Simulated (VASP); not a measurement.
# Hf8Si7 (a cell with a defect) in VASP: notebook, part 3 of 3

VASP 6.6.1. Earlier steps stand in the parts before.

**4. Single point, PBE**

The input, INCAR:

```
SYSTEM = Hf8Si7
PREC = Accurate
ENCUT = 520
EDIFF = 1E-7
ISMEAR = 0
SIGMA = 0.1
LREAL = Auto
LASPH = .TRUE.
NELM = 100
ALGO = Fast
ISIF = 2
LWAVE = .FALSE.
LCHARG = .FALSE.
GGA = PE
NBANDS = 67
```

The input, KPOINTS:

```
regular mesh
0
G
  2 2 3
  0 0 0
```

The input, POSCAR:

```
Hf8Si7
1.0
    6.9062790000      0.0000000000      0.0000000000
    0.0000000000      7.5629220000      0.0000000000
    0.0000000000      0.0000000000      5.2361000000
Si Hf
7 8
Direct
    0.0129328688      0.0426155393      0.5393709058
    0.4531958526      0.3778417918      0.1387905120
    0.5433565600      0.1278277100      0.8590936002
    0.9676094754      0.3634525121      0.3766364279
    0.0335898680      0.6406090133      0.6190513932
    0.4581527911      0.8739307374      0.1445797445
    0.5466762927      0.6224821570      0.8648383339
    0.1742564990      0.1240286492      0.0966517064
    0.3178540861      0.3757419421      0.6281902561
    0.6670492171      0.1291510080      0.3696293043
    0.8318398373      0.3738175536      0.8757657417
    0.1715521484      0.6252388958      0.1230908501
    0.3355588444      0.8710830285      0.6312633449
    0.6817196351      0.6230335312      0.3746870763
    0.8256574923      0.8745037963      0.9022356334
```

Potentials or basis: VASP PAW PBE potentials, release 64 (Si, Hf_pv).

Launch:

```
$ cat potpaw_PBE.64/Si/POTCAR potpaw_PBE.64/Hf_pv/POTCAR > POTCAR
$ mpirun -np 1 vasp_std > vasp.out
```

OUTCAR:

```text
SYSTEM = Hf8Si7
   PREC = Accurate
   ENCUT = 520
   EDIFF = 1E-7
   ISMEAR = 0
   LREAL = Auto
   LASPH = .TRUE.
   NELM = 100
   ISIF = 2
   GGA = PE

 ion  position               nearest neighbor table
   1  0.013  0.043  0.539-   4 2.59  13 2.62  15 2.63  10 2.63   8 2.64   5 3.07   8 3.18  11 3.31
                             9 3.32
   2  0.453  0.378  0.139-   7 2.43   3 2.47  10 2.68  12 2.70   9 2.73   8 2.73  14 2.73   9 2.83
                            11 2.96
   3  0.543  0.128  0.859-   2 2.47   6 2.50  13 2.69  10 2.70   9 2.72  11 2.73  15 2.74  10 2.81
                             8 2.84
   4  0.968  0.363  0.377-   5 2.49   1 2.59  10 2.73   8 2.73   9 2.76  12 2.77  11 2.78  14 2.78
                            11 2.79
   5  0.034  0.641  0.619-   4 2.49  15 2.72  13 2.72  14 2.75  12 2.77  11 2.80   9 2.81  12 2.81
                             1 3.07
   6  0.458  0.874  0.145-   7 2.48   3 2.50  10 2.68  13 2.69  14 2.73  12 2.73   8 2.74  13 2.82
                            15 2.84
   7  0.547  0.622  0.865-   2 2.43   6 2.48  13 2.68  15 2.72  11 2.72  14 2.73   9 2.74  14 2.83
                            12 2.92
   8  0.174  0.124  0.097-   1 2.64   2 2.73   4 2.73   6 2.74   3 2.84   1 3.18  15 3.22  11 3.24
                             9 3.26  13 3.29   9 3.51  13 3.57  10 3.69  12 3.77  10 3.78  12 3.79
   9  0.318  0.376  0.628-   3 2.72   2 2.73   7 2.74   4 2.76   5 2.81   2 2.83   8 3.26   1 3.32
                            10 3.34  12 3.36  14 3.40  12 3.40   8 3.51  11 3.60  13 3.75  11 3.78
  10  0.667  0.129  0.370-   1 2.63   2 2.68   6 2.68   3 2.70   4 2.73   3 2.81  15 3.30  13 3.31
                             9 3.34  11 3.38  11 3.43  15 3.56   8 3.69  14 3.74   8 3.78  14 3.83
  11  0.832  0.374  0.876-   7 2.72   3 2.73   4 2.78   4 2.79   5 2.80   2 2.96   8 3.24  12 3.29
                             1 3.31  10 3.38  14 3.38  14 3.39  10 3.43   9 3.60  15 3.78   9 3.78
  12  0.172  0.625  0.123-   2 2.70   6 2.73   5 2.77   4 2.77   5 2.81   7 2.92  15 3.26  11 3.29
                             9 3.36  13 3.37   9 3.40  13 3.44  14 3.63  14 3.76   8 3.77   8 3.79
  13  0.336  0.871  0.631-   1 2.62   7 2.68   6 2.69   3 2.69   5 2.72   6 2.82   8 3.29  10 3.31
                            14 3.32  12 3.37  12 3.44   8 3.57  15 3.67   9 3.75  15 3.80   9 3.82
  14  0.682  0.623  0.375-   6 2.73   2 2.73   7 2.73   5 2.75   4 2.78   7 2.83  15 3.27  13 3.32
                            11 3.38  11 3.39   9 3.40  15 3.50  12 3.63  10 3.74  12 3.76  10 3.83
[... 199 lines left out ...]

 E-fermi :   6.5810     XC(G=0): -11.2987

 val. band max:        6.5728191075   @ k =   0.5000   0.5000   0.3333
 cond. band min:       6.6054572808   @ k =   0.5000   0.5000   0.0000
 fundamental gap:      0.0326381732
 Fermi energy:         6.5809579855

 k-point     1 :       0.0000    0.0000    0.0000
  band No.  band energies     occupation
      1     -24.0577      2.00000
      2     -24.0507      2.00000
      3     -24.0377      2.00000
      4     -24.0244      2.00000
      5     -24.0159      2.00000
      6     -24.0015      2.00000
[... 541 lines left out ...]
     65       9.1906      0.00000
     66       9.2510      0.00000
 [bands above 66 left out]

------------------------ aborting loop because EDIFF is reached ----------------------------------------

  FORCE on cell =-STRESS in cart. coord.  units (eV):
  Direction    XX          YY          ZZ          XY          YZ          ZX
  --------------------------------------------------------------------------------------
  -------------------------------------------------------------------------------------
  Total       -0.4455096     -7.3716024      1.8851957     -1.0408933     -2.5706193      0.2116609
  in kB       -2.6099127    -43.1847901     11.0439732     -6.0978274    -15.0593657      1.2399653
  external PRESSURE =     -11.5835765 kB  Pullay stress =       0.0000000 kB

 VOLUME and BASIS-vectors are now :
 -----------------------------------------------------------------------------
  energy-cutoff  :      520.00
  volume of cell :      273.49
      direct lattice vectors                 reciprocal lattice vectors
     6.906279000  0.000000000  0.000000000     0.144795772  0.000000000  0.000000000
     0.000000000  7.562922000  0.000000000     0.000000000  0.132224027  0.000000000
     0.000000000  0.000000000  5.236100000     0.000000000  0.000000000  0.190981838

 POSITION                                       TOTAL-FORCE (eV/Angst)
 -----------------------------------------------------------------------------------
      0.08932      0.32230      2.82420         0.232104      0.851276      0.547093
      3.12990      2.85759      0.72672        -0.023431     -0.061573     -0.012325
      3.75257      0.96675      4.49830        -0.019010     -0.049853      0.000535
      6.68258      2.74876      1.97211        -0.015825      0.016697     -0.075296
      0.23198      4.84488      3.24141        -0.015079     -0.055870     -0.081044
      3.16413      6.60947      0.75703        -0.003658     -0.044856     -0.030251
      3.77550      4.70778      4.52838        -0.031100     -0.061737     -0.022941
      1.20346      0.93802      0.50608        -0.022230     -0.072434     -0.027273
      2.19519      2.84171      3.28927        -0.033635     -0.090435     -0.017508
      4.60683      0.97676      1.93542         0.008884     -0.059622     -0.035690
      5.74492      2.82715      4.58560        -0.003537     -0.092059     -0.048038
      1.18479      4.72863      0.64452         0.015583     -0.062240     -0.043776
      2.31746      6.58793      3.30536        -0.019569     -0.061545     -0.040434
      4.70815      4.71195      1.96190        -0.037370     -0.068637     -0.024878
      5.70222      6.61380      4.72420        -0.032128     -0.087114     -0.088174
 -----------------------------------------------------------------------------------
    total drift:                                0.003523      0.004145     -0.004012

  FREE ENERGIE OF THE ION-ELECTRON SYSTEM (eV)
  ---------------------------------------------------
  free  energy   TOTEN  =      -127.1861088035 eV

  energy  without entropy=     -127.1497145885  energy(sigma->0) =     -127.16791170
```

OSZICAR:

```text
N       E                     dE             d eps       ncg     rms          rms(c)
DAV:   1     0.477075312851E+03    0.47708E+03   -0.55537E+04  1072   0.150E+03
DAV:   2    -0.965769603200E+02   -0.57365E+03   -0.55390E+03  1256   0.363E+02
DAV:   3    -0.133103972508E+03   -0.36527E+02   -0.35081E+02  1344   0.589E+01
[... 11 lines left out ...]
RMM:  15    -0.127186107535E+03    0.16009E-04   -0.15690E-04  1443   0.316E-02    0.472E-02
RMM:  16    -0.127186108407E+03   -0.87285E-06   -0.45826E-05  1601   0.156E-02    0.263E-02
RMM:  17    -0.127186109090E+03   -0.68247E-06   -0.86119E-06  1568   0.688E-03    0.649E-03
RMM:  18    -0.127186108846E+03    0.24433E-06   -0.23311E-06  1306   0.311E-03    0.214E-03
RMM:  19    -0.127186108804E+03    0.42072E-07   -0.79917E-07  1196   0.161E-03
   1 F= -.12718611E+03 E0= -.12716791E+03  d E =-.363942E-01
```

Run time: 3.6 min. Hardware: 1 thread of Intel Xeon Platinum 8488C (Sapphire Rapids), shared host; peak memory 0.38 GiB.

Results:

| Quantity | Value |
| --- | --- |
| Free energy | -127.1861 eV |
| Pressure | -1.2 GPa |
| Largest force | 1.038 eV/Å |
| Band gap on the k mesh | none (metal or under the smearing width) |

Forces in eV/Å, atoms in the order of the input:
```
Si   0.232  0.851  0.547
Si  -0.023 -0.062 -0.012
Si  -0.019 -0.050  0.001
Si  -0.016  0.017 -0.075
Si  -0.015 -0.056 -0.081
Si  -0.004 -0.045 -0.030
Si  -0.031 -0.062 -0.023
Hf  -0.022 -0.072 -0.027
Hf  -0.034 -0.090 -0.018
Hf   0.009 -0.060 -0.036
Hf  -0.004 -0.092 -0.048
Hf   0.016 -0.062 -0.044
Hf  -0.020 -0.062 -0.040
Hf  -0.037 -0.069 -0.025
Hf  -0.032 -0.087 -0.088
```

Stress tensor (GPa, compression positive):
```
-0.26 -0.61  0.12
-0.61 -4.32 -1.51
 0.12 -1.51  1.10
```

Caveat: the k mesh is coarse (spacing up to 0.45 Å⁻¹), so the values aren't converged.
